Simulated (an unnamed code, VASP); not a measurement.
**One calculation of EuS, two programs**

Contents of INCAR:

```
SYSTEM = EuS
ALGO = Normal
EDIFF = 1E-7
ENCUT = 520
GGA = PS
ISIF = 2
ISMEAR = -1
ISPIN = 2
LASPH = .True.
LCHARG = .False.
LMAXMIX = 6
LORBIT = 11
LREAL = .False.
LWAVE = .False.
MAGMOM = 7 0
NBANDS = 22
NELM = 150
PREC = Accurate
SIGMA = 0.05
```

KPOINTS

```
k-points
0
Gamma
  8 8 8
  0 0 0
```

The input POSCAR:

```
EuS
1.0
    0.0000000000      2.9382450654      2.9382450654
    2.9382450654      0.0000000000      2.9382450654
    2.9382450654      2.9382450654      0.0000000000
Eu S
1 1
Direct
    0.0000000000      0.0000000000      0.0000000000
    0.5000000000      0.5000000000      0.5000000000
```

input.yaml

```yaml
crystal:
  lattice:
    - [0.0, 2.9382450654, 2.9382450654]
    - [2.9382450654, 0.0, 2.9382450654]
    - [2.9382450654, 2.9382450654, 0.0]
  atoms:
    - { symbol: Eu, position: [0.0, 0.0, 0.0], spin: 7.0 }
    - { symbol: S, position: [0.5, 0.5, 0.5] }
hamiltonian:
  xc: pbesol
  pseudopotentials: { kind: paw }
magnetization:
  spin_polarized: true
kpoints:
  mp_grid: { grid: [8, 8, 8] }
scf:
  occupations: { method: fermi_dirac, width: 0.05 }
output:
  forces: true
  stress: true
  eigenvalues: true
```

Change from the starting cell: volume scaled by 0.96.

Alike in both runs: task single point; functional PBEsol; k mesh 8 × 8 × 8; occupations fermi-dirac, width 0.05 eV; collinear spin, ferromagnetic start.

|  | VASP | unnamed code |
| --- | --- | --- |
| version | VASP 6.6.1 | unnamed code |
| potentials or method | VASP PAW PBE potentials, release 64 (Eu, S) | unnamed-code PAW |
| plane-wave cutoff (eV) | 520 | 420 |
| valence electrons in the cell | 23 | 23 |

VASP gave:

* gap on the k mesh at the Fermi level (eV): none
* pressure (GPa): -4.2
* net moment per atom (μB): 3.48
* size of the moment on the site where the two differ most (μB): 6.57

Question: What did the unnamed code give for the same quantities?

Answer: gap on the k mesh at the Fermi level (eV): none; pressure (GPa): -3.9; net moment per atom (μB): 3.48; size of the moment on the site where the two differ most (μB): 6.72.

Site moments also hang on the region over which each program counts them. A gap of «none» marks a metal or a gap that the smearing closes. The functional is the same, so the differences come from potentials, cutoffs and numerics.

Caveats: spin-orbit coupling is left out, which moves the levels of the heavy elements; a cell with one magnetic atom can't hold antiferromagnetic order, which such compounds often take; without U or exact exchange the f levels are misplaced, which can close gaps and shift moments and volumes; the PAW data sets were made with another functional, which shifts forces and pressure a little (VASP); the PAW data sets come from PBE, with cores solved anew for the run's functional, which leaves a small shift of forces and pressure (unnamed code). The state reached can hang on the start; a lower one may exist.

Run times:

|  | VASP | unnamed code |
| --- | --- | --- |
| wall time | not given | 5.4 s |
| run on | 1 core | 1 thread |
| processor | Intel Xeon 6975P-C (Granite Rapids) | Intel Xeon at 2.3 GHz |
| launch command | `mpirun -np 1 vasp_std > vasp.out` | `dft run input.yaml --threads 1 --pin off --max-ram 3584MiB --backend cpu --events-out ev --progress --plain --runs-dir out` |

Each run was timed once on a host shared with other jobs, which can slow it. A run may also have computed things that aren't shown. The unnamed code was a development build. These times show the scale of the cost.
